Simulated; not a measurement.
Runs of the program on YbI2. The structure is trigonal, space group P-3m1 (No. 164). Conventional cell: a = 4.496 Å, b = 4.496 Å, c = 7.697 Å, α = 90.00°, β = 90.00°, γ = 120.00°. Around Yb (site symmetry -3m) lie 6 I at 3.15 Å. I (site symmetry 3m) has 3 Yb at 3.15 Å as nearest neighbours. The cell comes from a database or a generator and needn't be the stable form of this composition.

| task | level | U | cell | k mesh | cutoff (eV) | hubbard projectors | double counting | points for each segment of the path | gap on the mesh (eV) | pressure (GPa) | moment (μB) | relaxed volume (Å³/atom) | largest force (eV/Å) |
| --- | --- | --- | --- | --- | --- | --- | --- | --- | --- | --- | --- | --- | --- |
| relaxation of cell and atoms | PBEsol+U | Yb f U = 4 eV | relaxed | 7 × 7 × 4 | 420 | ortho-atomic (the default) | fll (the default) | - | 2.30 | 0.0 | 0.00 | 39.96 | 0.01 |
| projected density of states | r2SCAN | - | as given | 4 × 4 × 2 | 500 | - | - | - | 1.06 | (a) | 0.00 | - | 0.02 |
| relaxation of cell and atoms | PBEsol+U | Yb f U = 8 eV | relaxed | 7 × 7 × 4 | 420 | ortho-atomic (the default) | fll (the default) | - | 3.34 | 0.0 | 0.00 | 40.33 | - |
| relaxation of cell and atoms | PBEsol+U | Yb f U = 5 eV | relaxed | 7 × 7 × 4 | 420 | ortho-atomic (the default) | fll (the default) | - | 2.67 | 0.0 | 0.00 | 40.07 | - |
| band structure | PBEsol | - | as given | 7 × 7 × 4 | 420 | - | - | 14 | 0.91 | -1.3 | 0.00 | - | 0.19 |
| band structure | LDA | - | as given | 7 × 7 × 4 | 420 | - | - | 14 | 0.92 | -2.4 | 0.00 | - | 0.34 |
| relaxation of cell and atoms | PBEsol | - | relaxed | 7 × 7 × 4 | 420 | - | - | - | 0.73 | 0.0 | 0.00 | 39.03 | - |
| band structure | r2SCAN | - | as given | 7 × 7 × 4 | 500 | - | - | 14 | 1.12 | -0.4 | 0.00 | - | 0.03 |
| projected density of states | PBEsol | - | as given | 4 × 4 × 2 | 420 | - | - | - | 0.85 | -1.2 | 0.00 | - | 0.19 |
| relaxation of cell and atoms | PBEsol+U | Yb f U = 3 eV | relaxed | 7 × 7 × 4 | 420 | ortho-atomic (the default) | fll (the default) | - | 1.90 | 0.0 | 0.00 | 39.84 | - |
| relaxation of cell and atoms | PBEsol+U | Yb f U = 1 eV | relaxed | 7 × 7 × 4 | 420 | ortho-atomic (the default) | fll (the default) | - | 1.10 | 0.0 | 0.00 | (b) | - |

Alike in all rows: potentials or basis built-in PAW; spin collinear, ferromagnetic start; smearing fermi-dirac 0.05 eV.

Estimate the missing entries.

(a) -0.3; (b) 39.33.

Caveats: spin-orbit coupling is left out, which moves the levels of the heavy elements; the PAW data sets come from PBE, with cores solved anew for the run's functional, which leaves a small shift of forces and pressure; this functional lacks dispersion, which binds the layers, so the pressure and a relaxed spacing across them are unreliable (some runs); the magnetic or orbital state may not be the lowest (some runs); odd divisions of the mesh miss points on the zone boundary, where band edges often lie, so the gap on the mesh can be too wide (some runs); the plane-wave basis is chosen anew once the cell has moved, so the energies of steps on either side of that aren't comparable (some runs); without U or exact exchange the f levels are misplaced, which can shift volumes (some runs).

A k mesh can miss the band edges, and the runs leave out spin-orbit coupling on I, Yb.

Not every run made on this cell is shown here.

Run times: 11 timed runs behind this (inputs of 3 atoms) took 7.2 s to 2.5 min of wall time each (median 91 s), on 2 threads of various Arm Neoverse and Intel Xeon processors. For example: PBEsol band structure, 14 s; LDA band structure, 45 s; r2SCAN band structure, 87 s; PBEsol cell relaxation, 91 s; PBEsol+U cell relaxation (5 runs), 1.8 to 2.5 min each. Launch command: `dft run input.yaml --threads 2 --pin off --max-ram 5632MiB --backend cpu --events-out ev --progress --plain --runs-dir out`. This isn't a like-for-like benchmark. The hosts were shared with other jobs. The program was a development build.
